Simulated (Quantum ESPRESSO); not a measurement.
# SnSeS (P1) in Quantum ESPRESSO: single point with PBEsol+D3(BJ)

Aim: the single point of SnSeS with PBEsol+D3(BJ).

Program: Quantum ESPRESSO 7.5. These are calculated values, not measurements. Logs are shortened: lines on timing, memory, paths and dates and some standing lists are left out, and cuts for length are marked.

### 1 The structure

The typed cell holds 3 atoms: a = 3.746 Å, b = 3.792 Å, c = 6.377 Å, α = 90.25°, β = 90.72°, γ = 119.71°.

The cell comes from a database or a generator and needn't be the stable form of this composition.

### 2 Single point, PBEsol+D3(BJ)

File pw.in:

```
&CONTROL
  calculation = 'scf'
  prefix = 'pwscf'
  outdir = './tmp'
  pseudo_dir = './pseudo'
  tprnfor = .true.
  tstress = .true.
  disk_io = 'nowf'
/
&SYSTEM
  ibrav = 0
  nat = 3
  ntyp = 3
  ecutwfc = 27
  ecutrho = 216
  nbnd = 20
  occupations = 'smearing'
  smearing = 'mv'
  degauss = 0.01469973
  vdw_corr = 'grimme-d3'
  dftd3_version = 4
  nosym = .true.
/
&ELECTRONS
  conv_thr = 1d-07
  electron_maxstep = 120
  mixing_beta = 0.5
/
ATOMIC_SPECIES
Sn   118.7100 sn_pbesol_v1.4.uspp.F.UPF
Se    78.9710 se_pbesol_v1.uspp.F.UPF
S     32.0600 s_pbesol_v1.4.uspp.F.UPF
CELL_PARAMETERS angstrom
   3.7464197500   -0.0037276800   -0.0235826600
  -1.8764381400    3.2952247200   -0.0080039400
  -0.0399129100   -0.0386857800    6.3766940400
ATOMIC_POSITIONS angstrom
Sn     0.3578838999    2.6968355206    6.1598306084
Se     3.5967464019    0.0740619903    5.1016034594
S      1.5819451608    0.4395002504    1.4367911292
K_POINTS automatic
8 8 4 0 0 0
```

Potentials or basis: GBRV 1.5 PBEsol.

Command:

```
OMP_NUM_THREADS=1 pw.x -in pw.in > pw.out
```

pw.out:

```text
This program is part of the open-source Quantum ESPRESSO suite
     for quantum simulation of materials; please cite
[... 6 lines left out ...]
     --------------------
     sticks:   dense  smooth     PW     G-vecs:    dense   smooth      PW
     Sum         757     379    123                28471    10051    2027

     Using Slab Decomposition

     bravais-lattice index     =            0
     lattice parameter (alat)  =       7.0799  a.u.
     unit-cell volume          =     530.9022 (a.u.)^3
     number of atoms/cell      =            3
     number of atomic types    =            3
     number of electrons       =        26.00
     number of Kohn-Sham states=           20
     kinetic-energy cutoff     =      27.0000  Ry
     charge density cutoff     =     216.0000  Ry
     scf convergence threshold =      1.0E-07
     mixing beta               =       0.5000
     number of iterations used =            8  plain     mixing
     Exchange-correlation= SLA  PW   PSX  PSC
                           (   1   4  10   8   0   0   0)

     celldm(1)=   7.079851  celldm(2)=   0.000000  celldm(3)=   0.000000
     celldm(4)=   0.000000  celldm(5)=   0.000000  celldm(6)=   0.000000

     crystal axes: (cart. coord. in units of alat)
               a(1) = (   0.999980  -0.000995  -0.006295 )
               a(2) = (  -0.500852   0.879548  -0.002136 )
               a(3) = (  -0.010653  -0.010326   1.702042 )

     reciprocal axes: (cart. coord. in units 2 pi/alat)
               b(1) = (  1.000648  0.569835  0.009720 )
               b(2) = (  0.001175  1.137633  0.006909 )
               b(3) = (  0.003702  0.003535  0.587574 )

     PseudoPot. # 1 for Sn read from file:
     sn_pbesol_v1.4.uspp.F.UPF
     Pseudo is Ultrasoft + core correction, Zval = 14.0
     Generated by new atomic code, or converted to UPF format
     Using radial grid of  891 points,  6 beta functions with:
                l(1) =   0
                l(2) =   0
                l(3) =   1
                l(4) =   1
                l(5) =   2
                l(6) =   2
     Q(r) pseudized with  8 coefficients,  rinner =    1.350   1.350   1.350
                                                       1.350   1.350

     PseudoPot. # 2 for Se read from file:
     se_pbesol_v1.uspp.F.UPF
     Pseudo is Ultrasoft + core correction, Zval =  6.0
     Generated by new atomic code, or converted to UPF format
     Using radial grid of  877 points,  6 beta functions with:
                l(1) =   0
                l(2) =   0
                l(3) =   1
                l(4) =   1
                l(5) =   2
                l(6) =   2
     Q(r) pseudized with  8 coefficients,  rinner =    1.300   1.300   1.300
                                                       1.300   1.300

     PseudoPot. # 3 for S  read from file:
     s_pbesol_v1.4.uspp.F.UPF
     Pseudo is Ultrasoft + core correction, Zval =  6.0
     Generated by new atomic code, or converted to UPF format
     Using radial grid of  907 points,  6 beta functions with:
                l(1) =   0
                l(2) =   0
                l(3) =   1
                l(4) =   1
                l(5) =   2
                l(6) =   2
     Q(r) pseudized with  8 coefficients,  rinner =    1.300   1.300   1.300
                                                       1.300   1.300

     atomic species   valence    mass     pseudopotential
     Sn               14.00   118.71000     Sn( 1.00)
     Se                6.00    78.97100     Se( 1.00)
     S                 6.00    32.06000     S ( 1.00)

     No symmetry found

   Cartesian axes

     site n.     atom                  positions (alat units)
         1        Sn     tau(   1) = (   0.0955250   0.7198288   1.6441579  )
         2        Se     tau(   2) = (   0.9600295   0.0197683   1.3617000  )
         3        S      tau(   3) = (   0.4222466   0.1173097   0.3835027  )

     --------------------------------------------
     DFT-D3 Dispersion Correction (3-body terms):
     --------------------------------------------
       Reference C6 values for interpolation:

         atom   Coordination number   C6
         S          0.000           268.01
         S          0.995           261.99
         S          1.990           251.62
         Se         0.000           427.35
         Se         0.990           427.57
         Se         1.981           421.05
         Sn         0.000          1255.14
         Sn         0.951          1084.09
         Sn         1.950          1010.83
         Sn         2.926           818.29
         Sn         3.912           672.20

       Values used:

         atom   Coordination number  R0_AB[au]  C6      C8
         Sn         5.303            3.957    672.20  84369.07
         Se         3.213            3.332    421.05  29958.36
         S          1.890            3.128    252.04  12347.55

         Molecular C6 ( Ry / a.u.^6 ) =      3880.20

     number of k points=   132  Marzari-Vanderbilt smearing, width (Ry)=  0.0147

     Number of k-points >= 100: set verbosity='high' to print them.

     Dense  grid:    28471 G-vectors     FFT dimensions: (  36,  36,  60)

     Smooth grid:    10051 G-vectors     FFT dimensions: (  24,  24,  40)

     Initial potential from superposition of free atoms

     starting charge      24.9999, renormalised to      26.0000
     Starting wfcs are   17 randomized atomic wfcs +    3 random wfcs

     Self-consistent Calculation

     iteration #  1     ecut=    27.00 Ry     beta= 0.50
     Davidson diagonalization with overlap
     ethr =  1.00E-02,  avg # of iterations =  7.6

     total energy              =    -225.50595873 Ry
     estimated scf accuracy    <       0.69329338 Ry

     iteration #  2     ecut=    27.00 Ry     beta= 0.50
     Davidson diagonalization with overlap
     ethr =  2.67E-03,  avg # of iterations =  2.0
     Minimization algorithm failed to find Fermi energy: reverting to bisection
     Possible cause: smearing is larger than the electronic band-gap.

     total energy              =    -225.64734262 Ry
     estimated scf accuracy    <       0.25139578 Ry

     iteration #  3     ecut=    27.00 Ry     beta= 0.50
     Davidson diagonalization with overlap
     ethr =  9.67E-04,  avg # of iterations =  2.0

     WARNING: integrated charge=    26.00020977, expected=    26.00000000

     total energy              =    -225.70893256 Ry
     estimated scf accuracy    <       0.05574993 Ry

     iteration #  4     ecut=    27.00 Ry     beta= 0.50
     Davidson diagonalization with overlap
     ethr =  2.14E-04,  avg # of iterations =  2.0

     WARNING: integrated charge=    26.00336760, expected=    26.00000000

     total energy              =    -225.71396397 Ry
     estimated scf accuracy    <       0.00249884 Ry

     iteration #  5     ecut=    27.00 Ry     beta= 0.50
     Davidson diagonalization with overlap
     ethr =  9.61E-06,  avg # of iterations =  7.7

     WARNING: integrated charge=    26.00650381, expected=    26.00000000

     total energy              =    -225.71382721 Ry
     estimated scf accuracy    <       0.00035320 Ry

     iteration #  6     ecut=    27.00 Ry     beta= 0.50
     Davidson diagonalization with overlap
     ethr =  1.36E-06,  avg # of iterations =  4.5

     WARNING: integrated charge=    26.00714670, expected=    26.00000000

     total energy              =    -225.71388444 Ry
     estimated scf accuracy    <       0.00004622 Ry

     iteration #  7     ecut=    27.00 Ry     beta= 0.50
     Davidson diagonalization with overlap
     ethr =  1.78E-07,  avg # of iterations =  3.1

     WARNING: integrated charge=    26.00727068, expected=    26.00000000

     total energy              =    -225.71401622 Ry
     estimated scf accuracy    <       0.00000265 Ry

     iteration #  8     ecut=    27.00 Ry     beta= 0.50
     Davidson diagonalization with overlap
     ethr =  1.02E-08,  avg # of iterations =  4.2

     WARNING: integrated charge=    26.00731348, expected=    26.00000000

     total energy              =    -225.71399429 Ry
     estimated scf accuracy    <       0.00000020 Ry

     iteration #  9     ecut=    27.00 Ry     beta= 0.50
     Davidson diagonalization with overlap
     ethr =  7.69E-10,  avg # of iterations =  4.8

     End of self-consistent calculation

     Number of k-points >= 100: set verbosity='high' to print the bands.

     the Fermi energy is     6.2259 ev

     WARNING: integrated charge=    26.00731738, expected=    26.00000000

!    total energy              =    -225.71400002 Ry
     estimated scf accuracy    <       0.00000001 Ry
     smearing contrib. (-TS)   =       0.00009063 Ry
     internal energy E=F+TS    =    -225.71409064 Ry

     The total energy is F=E-TS. E is the sum of the following terms:
     one-electron contribution =    -127.04593654 Ry
     hartree contribution      =      77.15692082 Ry
     xc contribution           =     -80.97382379 Ry
     ewald contribution        =     -94.79289189 Ry
     DFT-D3 Dispersion         =      -0.05835924 Ry

     convergence has been achieved in   9 iterations

     Forces acting on atoms (cartesian axes, Ry/au):

     atom    1 type  1   force =    -0.61095048   -0.48719633    0.43769125
     atom    2 type  2   force =     0.70348470    0.35893644   -0.67283078
     atom    3 type  3   force =    -0.09253422    0.12825990    0.23513953

     Total force =     1.399616     Total SCF correction =     0.000389

     Computing stress (Cartesian axis) and pressure

          total   stress  (Ry/bohr**3)                   (kbar)     P=      377.37
   0.00388223   0.00146320  -0.00322116          571.10      215.24     -473.85
   0.00146320   0.00057857  -0.00061348          215.24       85.11      -90.25
  -0.00322116  -0.00061348   0.00323507         -473.85      -90.25      475.90

=------------------------------------------------------------------------------=
   JOB DONE.
=------------------------------------------------------------------------------=
```

Wall time 45 s (1 thread of Intel Xeon Platinum 8488C (Sapphire Rapids), shared host); peak memory 0.19 GiB.

The run converged, but some of its settings lie outside the range that counts as converged (typed here: ecut_scale = 0.6; conv_thr = 1e-07; nosym = yes), so its numbers aren't taken as properties of the crystal.

What came out:

| Item | Value |
| --- | --- |
| Free energy | -3070.9954 eV |
| Largest force | 26.675 eV/Å |
| Band gap on the k mesh | 0.44 eV, indirect (least direct gap 0.59 eV) |

Caveat: the cutoff is too short for stress, so the log's stress isn't used; the cutoff lies well under what these potentials need, so the values aren't converged; this smearing can shift energies of a crystal with a gap; spin-orbit coupling is left out, which moves the levels of the heavy elements; forces of over 1 eV/Å show positions far from the minimum, so gaps and moduli don't describe the material at rest.

### 3 For comparison

An earlier run on the cell as given: functional PBE; potentials or basis SSSP 1.3 efficiency PBE; cutoff 816 eV; density cutoff 6531 eV; k mesh 8 × 8 × 4; occupations fermi-dirac, width 0.05 eV; no spin polarisation.

* Pressure: 50.2 GPa
* Largest force: 27.147 eV/Å
* Band gap on the k mesh: 0.48 eV, indirect (least direct gap 0.59 eV)
